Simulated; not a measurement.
**One structure, 3 elements: BRh, AlRh, InRh**

Plane-wave DFT with scalar-relativistic PAW potentials, cutoff 500 eV, Γ-centred meshes chosen by cell and gap, Gaussian smearing with energies taken to zero width. Every cell was relaxed (cell and atoms) in a run of its own, within the symmetry of its start. Functional: r2SCAN.

All members share space group Pm-3m and the same sites; only the element on one set of sites changes (B, Al, In). Members needn't be the stable form of their composition. Energies over the elements, where given, are against the elements' standard states in the same functional (H₂, N₂, O₂ and halogens uncorrected, Hg as a solid). The first member:

Space group Pm-3m (No. 221). a = 2.691 Å, b = 2.691 Å, c = 2.691 Å, α = 90.00°, β = 90.00°, γ = 90.00°
| atom | site | symmetry | x | y | z |
| --- | --- | --- | --- | --- | --- |
| B | 1a | m-3m | 0.0000 | 0.0000 | 0.0000 |
| Rh | 1b | m-3m | 0.5000 | 0.5000 | 0.5000 |

Question: How do size, gap and binding change down the group?

Answer:
```tsv
compound	V (Å³/atom)	a (Å)	energy over elements (eV/atom)
BRh	9.75	2.691	0.024
AlRh	13.19	2.977	-1.167
InRh	16.45	3.204	-0.517
```

Over the series the volume grows at each step down the group; all are metallic on the mesh; binding against the elements is strongest for Al.

Run times: 7 timed runs behind this needed 1.6 to 86 s of wall time each (median 17 s), on 1 to 8 threads of various Arm Neoverse and Intel Xeon processors (where recorded). Launch command of the longest: `dft run input.yaml --threads 1 --pin off --max-ram 2560MiB --backend cpu --events-out ev --progress --plain --runs-dir out`. Some hosts were shared, and the program was a development build.
